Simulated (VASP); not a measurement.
# BeTe (F-43m) in VASP: a series of runs

Runs on BeTe. Level: PBE. Tasks: electric field gradients.

All numbers are computed with VASP 6.6.1; they aren't measurements. Logs are shortened: lines on timing, memory, paths and dates and some standing lists are left out, and cuts for length are marked.

### 1 Starting point

Symmetry: F-43m, No. 216, cubic system. Conventional cell: a = 5.540 Å, b = 5.540 Å, c = 5.540 Å, α = 90.00°, β = 90.00°, γ = 90.00°. Be (site symmetry -43m) is surrounded by 4 Te at 2.40 Å. Te (site symmetry -43m) is surrounded by 4 Be at 2.40 Å.

### 2 Electric field gradients, PBE (volume scaled by 1.05, PAW files)

The input, INCAR:

```
ALGO = Fast
EDIFF = 1E-8
ENCUT = 520
GGA = PE
ISIF = 2
ISMEAR = -1
LASPH = T
LCHARG = F
LEFG = T
LREAL = F
LWAVE = F
NBANDS = 11
NELM = 80
PREC = Accurate
SIGMA = 0.05
```

The input, KPOINTS:

```
k-points
0
Gamma
  11 11 11
```

The input, POSCAR:

```
BeTe
1.0
    0.0000000000      2.8154179084      2.8154179084
    2.8154179084      0.0000000000      2.8154179084
    2.8154179084      2.8154179084      0.0000000000
Be Te
1 1
Direct
    0.0000000000      0.0000000000      0.0000000000
    0.7500000000      0.7500000000      0.7500000000
```

Potentials or basis: VASP PAW PBE potentials, release 64 (Be, Te).

Started as:

```console
$ cat potpaw_PBE.64/Be/POTCAR potpaw_PBE.64/Te/POTCAR > POTCAR
$ mpirun -np 1 vasp_std > vasp.out
```

OUTCAR:

```text
EDIFF = 1E-8
   ENCUT = 520
   GGA = PE
   ISIF = 2
   ISMEAR = -1
   LASPH = T
   LREAL = F
   NELM = 80
   PREC = Accurate

 ion  position               nearest neighbor table
   1  0.000  0.000  0.000-   2 2.44   2 2.44   2 2.44   2 2.44
   2  0.750  0.750  0.750-   1 2.44   1 2.44   1 2.44   1 2.44

  LATTYP: Found a face centered cubic cell.
 ALAT       =     5.6308358168

  Lattice vectors:

 A1 = (   0.0000000000,   2.8154179084,   2.8154179084)
 A2 = (   2.8154179084,   0.0000000000,   2.8154179084)
 A3 = (   2.8154179084,   2.8154179084,   0.0000000000)

Analysis of symmetry for initial positions (statically):
=====================================================================
 Subroutine PRICEL returns:
 Original cell was already a primitive cell.

 Routine SETGRP: Setting up the symmetry group for a
 face centered cubic supercell.

 Subroutine GETGRP returns: Found 24 space group operations
 (whereof 24 operations were pure point group operations)
 out of a pool of 48 trial point group operations.

The static configuration has the point symmetry T_d .

Analysis of symmetry for dynamics (positions and initial velocities):
=====================================================================
 Subroutine PRICEL returns:
 Original cell was already a primitive cell.

 Routine SETGRP: Setting up the symmetry group for a
 face centered cubic supercell.

 Subroutine GETGRP returns: Found 24 space group operations
 (whereof 24 operations were pure point group operations)
 out of a pool of 48 trial point group operations.

The dynamic configuration has the point symmetry T_d .

 Subroutine INISYM returns: Found 24 space group operations
 (whereof 24 operations are pure point group operations),
 and found     1 'primitive' translations

----------------------------------------------------------------------------------------

                                     Primitive cell

  volume of cell :      44.6333

  direct lattice vectors                    reciprocal lattice vectors
     0.000000000  2.815417908  2.815417908    -0.177593528  0.177593528  0.177593528
     2.815417908  0.000000000  2.815417908     0.177593528 -0.177593528  0.177593528
[... 134 lines left out ...]

 E-fermi :   6.0807     XC(G=0):  -9.0595

 val. band max:        5.1027795965   @ k =   0.0000   0.0000   0.0000
 cond. band min:       7.0970287510   @ k =   0.4545   0.4545   0.0000
 fundamental gap:      1.9942491545
 Fermi energy:         6.0806541730

 k-point     1 :       0.0000    0.0000    0.0000
  band No.  band energies     occupation
      1      -7.1984      2.00000
      2       5.1028      2.00000
      3       5.1028      2.00000
      4       5.1028      2.00000
      5       8.7122      0.00000
      6       8.7122      0.00000
      7       8.7122      0.00000
      8       8.9287      0.00000
      9      13.4206      0.00000
     10      15.3489      0.00000
     11      15.3489      0.00000
[... 309 lines left out ...]
 k-point    24 :      -0.1818    0.1818    0.0000
  band No.  band energies     occupation
      1      -6.4336      2.00000
      2       1.6678      2.00000
      3       2.9235      2.00000
      4       4.4750      2.00000
      5       9.1638      0.00000
      6       9.7025      0.00000
      7      10.2412      0.00000
      8      11.3733      0.00000
      9      13.1677      0.00000
     10      15.2319      0.00000
     11      15.8726      0.00000

 [... further k-points ...]

------------------------ aborting loop because EDIFF is reached ----------------------------------------

  FORCE on cell =-STRESS in cart. coord.  units (eV):
  Direction    XX          YY          ZZ          XY          YZ          ZX
  --------------------------------------------------------------------------------------
  -------------------------------------------------------------------------------------
  Total        0.3253351      0.3253351      0.3253351     -0.0000000      0.0000000     -0.0000000
  in kB       11.6783880     11.6783880     11.6783880     -0.0000000      0.0000000     -0.0000000
  external PRESSURE =      11.6783880 kB  Pullay stress =       0.0000000 kB

 VOLUME and BASIS-vectors are now :
 -----------------------------------------------------------------------------
  energy-cutoff  :      520.00
  volume of cell :       44.63
      direct lattice vectors                 reciprocal lattice vectors
     0.000000000  2.815417908  2.815417908    -0.177593528  0.177593528  0.177593528
     2.815417908  0.000000000  2.815417908     0.177593528 -0.177593528  0.177593528
     2.815417908  2.815417908  0.000000000     0.177593528  0.177593528 -0.177593528

 POSITION                                       TOTAL-FORCE (eV/Angst)
 -----------------------------------------------------------------------------------
      0.00000      0.00000      0.00000        -0.000000     -0.000000     -0.000000
      4.22313      4.22313      4.22313         0.000000      0.000000      0.000000
 -----------------------------------------------------------------------------------
    total drift:                               -0.000000     -0.000000     -0.000000

  FREE ENERGIE OF THE ION-ELECTRON SYSTEM (eV)
  ---------------------------------------------------
  free  energy   TOTEN  =        -7.6219130948 eV

  energy  without entropy=       -7.6219130947  energy(sigma->0) =       -7.62191309

 Electric field gradients (V/A^2)
---------------------------------------------------------------------
 ion       V_xx      V_yy      V_zz      V_xy      V_xz      V_yz
---------------------------------------------------------------------
   1       0.000     0.000    -0.000    -0.000    -0.000    -0.000
   2      -0.000     0.000    -0.000     0.000     0.000     0.000
---------------------------------------------------------------------

 Electric field gradients after diagonalization (V/A^2)
 (convention: |V_zz| > |V_xx| > |V_yy|)
----------------------------------------------------------------------
 ion       V_xx      V_yy      V_zz     asymmetry (V_yy - V_xx)/ V_zz
----------------------------------------------------------------------
   1       0.000     0.000    -0.000       0.000
   2      -0.000    -0.000     0.000       0.000
----------------------------------------------------------------------

           NMR quadrupolar parameters

 Cq : quadrupolar parameter    Cq=e*Q*V_zz/h
 eta: asymmetry parameters     (V_yy - V_xx)/ V_zz
 Q  : nuclear electric quadrupole moment in mb (millibarn)
----------------------------------------------------------------------
 ion       Cq(MHz)       eta       Q (mb)
----------------------------------------------------------------------
   1      -0.000       0.000       1.000
   2       0.000       0.000       1.000
----------------------------------------------------------------------
```

OSZICAR:

```text
N       E                     dE             d eps       ncg     rms          rms(c)
DAV:   1     0.195385784764E+02    0.19539E+02   -0.32732E+03  1232   0.582E+02
DAV:   2    -0.659445933543E+01   -0.26133E+02   -0.25037E+02  1592   0.921E+01
DAV:   3    -0.774278479223E+01   -0.11483E+01   -0.11453E+01  1608   0.203E+01
DAV:   4    -0.775553748141E+01   -0.12753E-01   -0.12752E-01  1527   0.242E+00
DAV:   5    -0.775576554294E+01   -0.22806E-03   -0.22806E-03  1559   0.302E-01    0.414E+00
RMM:   6    -0.765187950925E+01    0.10389E+00   -0.36434E-02  1247   0.103E+00    0.243E+00
RMM:   7    -0.762070042954E+01    0.31179E-01   -0.49291E-02  1365   0.119E+00    0.447E-01
RMM:   8    -0.762157357400E+01   -0.87314E-03   -0.82176E-03  1403   0.617E-01    0.114E-01
RMM:   9    -0.762189379719E+01   -0.32022E-03   -0.10446E-03  1491   0.226E-01    0.459E-02
RMM:  10    -0.762191110895E+01   -0.17312E-04   -0.19908E-04  1568   0.923E-02    0.301E-02
RMM:  11    -0.762191261547E+01   -0.15065E-05   -0.15566E-05  1513   0.298E-02    0.350E-03
RMM:  12    -0.762191325016E+01   -0.63469E-06   -0.36059E-06  1604   0.147E-02    0.449E-03
RMM:  13    -0.762191321381E+01    0.36350E-07   -0.75534E-07  1595   0.656E-03    0.407E-03
RMM:  14    -0.762191322592E+01   -0.12107E-07   -0.23013E-07  1546   0.324E-03    0.331E-03
RMM:  15    -0.762191314621E+01    0.79706E-07   -0.34818E-08  1434   0.143E-03    0.268E-03
RMM:  16    -0.762191308723E+01    0.58983E-07   -0.29129E-08  1410   0.111E-03    0.667E-04
RMM:  17    -0.762191309479E+01   -0.75610E-08   -0.43919E-09  1084   0.465E-04
   1 F= -.76219131E+01 E0= -.76219131E+01  d E =-.413758E-10
```

stdout:

```text
POSCAR found type information on POSCAR BeTe
 POSCAR found :  2 types and       2 ions
 scaLAPACK will be used
 LDA part: xc-table for (Slater+PW92), standard interpolation
 POSCAR, INCAR and KPOINTS ok, starting setup
 FFT: planning ... GRIDC
 FFT: planning ... GRID_SOFT
 FFT: planning ... GRID
 WAVECAR not read
 entering main loop
ion   1

ion   2
```

It took 24 s on 1 thread of Intel Xeon 6975P-C (Granite Rapids), shared host; peak memory 0.16 GiB.

Results:

```yaml
Free_energy: -7.6219 eV
Pressure: 1.2 GPa
Band_gap_on_the_k_mesh: 1.99 eV, indirect (least direct gap 3.61 eV)
```

Levels at points of the mesh, in eV from the valence-band top:
```
           k point  band 1  band 2  band 3  band 4  band 5  band 6  band 7  band 8  band 9
(0.00, 0.00, 0.00)  -12.30    0.00    0.00    0.00    3.61    3.61    3.61    3.83    8.32
```

Electric field gradients, principal values (V/Å²):
| atom | Vxx | Vyy | Vzz |
| --- | --- | --- | --- |
| 1 Be | 0.000 | 0.000 | 0.000 |
| 2 Te | 0.000 | 0.000 | 0.000 |

Caveat: spin-orbit coupling is left out, which moves the levels of the heavy elements; an odd mesh through Γ misses points on the zone boundary, where band edges often lie.

### 3 Electric field gradients, PBE (atom 1 (Be) moved by [0.11547, 0.11547, 0.11547] A, crystal datasets)

The input, INCAR:

```
ALGO     = Fast           # electronic algorithm
EDIFF    = 1E-8           # SCF threshold, eV
ENCUT    = 520            # plane-wave cutoff, eV
GGA      = PE             # functional
ISIF     = 2              # what is computed and relaxed
ISMEAR   = -1             # smearing method
LASPH    = True           # aspherical terms in the spheres
LCHARG   = False          # write CHGCAR
LEFG     = True         
LREAL    = False          # projectors in reciprocal space
LWAVE    = False          # write WAVECAR
NBANDS   = 11             # bands
NELM     = 100            # most SCF steps
PREC     = Accurate       # precision mode
SIGMA    = 0.05           # smearing width, eV
```

KPOINTS is that of step 2.

The input, POSCAR:

```
BeTe
1.0
    0.0000000000      2.7700000000      2.7700000000
    2.7700000000      0.0000000000      2.7700000000
    2.7700000000      2.7700000000      0.0000000000
Be Te
1 1
Direct
    0.0208429603      0.0208429603      0.0208429603
    0.7500000000      0.7500000000      0.7500000000
```

Potentials or basis: VASP PAW PBE potentials, release 64 (Be, Te).

Started as:

```console
$ cat potpaw_PBE.64/Be/POTCAR potpaw_PBE.64/Te/POTCAR > POTCAR
$ mpirun -np 1 vasp_std > vasp.out
```

OUTCAR:

```text
EDIFF = 1E-8
   ENCUT = 520
   GGA = PE
   ISIF = 2
   ISMEAR = -1
   LASPH = True
   LREAL = False
   NELM = 100
   PREC = Accurate

 ion  position               nearest neighbor table
   1  0.021  0.021  0.021-   2 2.34   2 2.34   2 2.34   2 2.60
   2  0.750  0.750  0.750-   1 2.34   1 2.34   1 2.34   1 2.60

  LATTYP: Found a face centered cubic cell.
 ALAT       =     5.5400000000

  Lattice vectors:

 A1 = (   0.0000000000,   2.7700000000,   2.7700000000)
 A2 = (   2.7700000000,   0.0000000000,   2.7700000000)
 A3 = (   2.7700000000,   2.7700000000,   0.0000000000)

Analysis of symmetry for initial positions (statically):
=====================================================================
 Subroutine PRICEL returns:
 Original cell was already a primitive cell.

 Routine SETGRP: Setting up the symmetry group for a
 face centered cubic supercell.

 Subroutine GETGRP returns: Found  6 space group operations
[... 525 lines left out ...]
  volume of cell :       42.51
      direct lattice vectors                 reciprocal lattice vectors
     0.000000000  2.770000000  2.770000000    -0.180505415  0.180505415  0.180505415
     2.770000000  0.000000000  2.770000000     0.180505415 -0.180505415  0.180505415
     2.770000000  2.770000000  0.000000000     0.180505415  0.180505415 -0.180505415

 POSITION                                       TOTAL-FORCE (eV/Angst)
 -----------------------------------------------------------------------------------
      0.11547      0.11547      0.11547        -0.601554     -0.601554     -0.601554
      4.15500      4.15500      4.15500         0.601554      0.601554      0.601554
 -----------------------------------------------------------------------------------
    total drift:                               -0.000075     -0.000075     -0.000075

  FREE ENERGIE OF THE ION-ELECTRON SYSTEM (eV)
  ---------------------------------------------------
  free  energy   TOTEN  =        -7.4652022340 eV

  energy  without entropy=       -7.4652022062  energy(sigma->0) =       -7.46520222

 Electric field gradients (V/A^2)
---------------------------------------------------------------------
 ion       V_xx      V_yy      V_zz      V_xy      V_xz      V_yz
---------------------------------------------------------------------
   1      -0.000    -0.000     0.000     1.858     1.858     1.858
   2      -0.000     0.000    -0.000   -11.358   -11.358   -11.358
---------------------------------------------------------------------

 Electric field gradients after diagonalization (V/A^2)
 (convention: |V_zz| > |V_xx| > |V_yy|)
----------------------------------------------------------------------
 ion       V_xx      V_yy      V_zz     asymmetry (V_yy - V_xx)/ V_zz
----------------------------------------------------------------------
   1      -1.858    -1.858     3.716       0.000
   2      11.358    11.358   -22.715       0.000
----------------------------------------------------------------------

           NMR quadrupolar parameters

 Cq : quadrupolar parameter    Cq=e*Q*V_zz/h
 eta: asymmetry parameters     (V_yy - V_xx)/ V_zz
 Q  : nuclear electric quadrupole moment in mb (millibarn)
----------------------------------------------------------------------
 ion       Cq(MHz)       eta       Q (mb)
----------------------------------------------------------------------
   1       0.009       0.000       1.000
   2      -0.055       0.000       1.000
----------------------------------------------------------------------
```

stdout:

```text
POSCAR found type information on POSCAR BeTe
 POSCAR found :  2 types and       2 ions
 scaLAPACK will be used
 LDA part: xc-table for (Slater+PW92), standard interpolation
 POSCAR, INCAR and KPOINTS ok, starting setup
 FFT: planning ... GRIDC
 FFT: planning ... GRID_SOFT
 FFT: planning ... GRID
 WAVECAR not read
 entering main loop
ion   1

ion   2
```

It took 61 s on 1 thread of Intel Xeon 6975P-C (Granite Rapids), shared host; peak memory 0.2 GiB.

What came out:

* Free energy: -7.4652 eV
* Pressure: 5.3 GPa
* Largest force: 1.042 eV/Å
* Band gap on the k mesh: 1.22 eV, indirect (least direct gap 2.73 eV)

Forces in eV/Å, atoms in the order of the input:
```
Be  -0.602 -0.602 -0.602
Te   0.602  0.602  0.602
```

Levels at points of the mesh, in eV from the valence-band top:
```csv
k point,band 1,band 2,band 3,band 4,band 5,band 6,band 7,band 8,band 9
"(0.00, 0.00, 0.00)",-13.23,-0.95,-0.95,0.00,2.73,3.20,3.20,3.59,7.73
```

Electric field gradients, principal values (V/Å²):
| atom | Vxx | Vyy | Vzz |
| --- | --- | --- | --- |
| 1 Be | -1.858 | -1.858 | 3.716 |
| 2 Te | 11.358 | 11.358 | -22.715 |

Caveat: spin-orbit coupling is left out, which moves the levels of the heavy elements; an odd mesh through Γ misses points on the zone boundary, where band edges often lie; forces of over 1 eV/Å show positions far from the minimum, so gaps and moduli don't describe the material at rest.

(Continued in part 2 of 2.)
